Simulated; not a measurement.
**Mg3Si: the effect of functional**

Mg3Si:

```
Si Mg
1.0
     3.18859    0.00000    0.00000
     0.00000    5.03199    0.00000
     0.00000    0.00000    5.29825
Si Mg
1 3
Cartesian
  1.5943 0.0000 0.8709
  1.5943 2.5160 4.4579
  0.0000 2.5160 1.7298
  0.0000 0.0000 3.5380
```

The cell comes from a database or a generator and needn't be the stable form of this composition.

The cell isn't the ideal one: volume scaled by 1.06.

Alike in all runs:

| Quantity | Value |
| --- | --- |
| Program | unnamed code |
| Task | single point |
| Potentials or basis | built-in PAW |
| k mesh | 9 × 6 × 5 |
| Occupations | fermi-dirac, width 0.05 eV |
| Spin | no spin polarisation |

```tsv
functional	cutoff	pressure (GPa)	largest force (eV/Å)
LDA	420 eV (not typed: the program's choice for these potentials)	-4.7	0.05
r2SCAN	500 eV (not typed: the program's choice for these potentials)	-3.2	0.04
PBE	420 eV (not typed: the program's choice for these potentials)	?	?
```

**Question.** What does the run with functional PBE give?

**Answer.** Pressure -2.4 GPa; largest force 0.04 eV/Å.

Caveats: the PAW data sets come from PBE, with cores solved anew for the run's functional, which leaves a small shift of forces and pressure (some runs).

Wall-clock times with 4 atoms in the input: PBE single point, 3.7 s; LDA single point, 3.8 s; r2SCAN single point, 11 s. They ran on 2 threads of Arm Neoverse V2. This isn't a like-for-like benchmark. The hosts were shared, so the times are rough. The program was a development build.
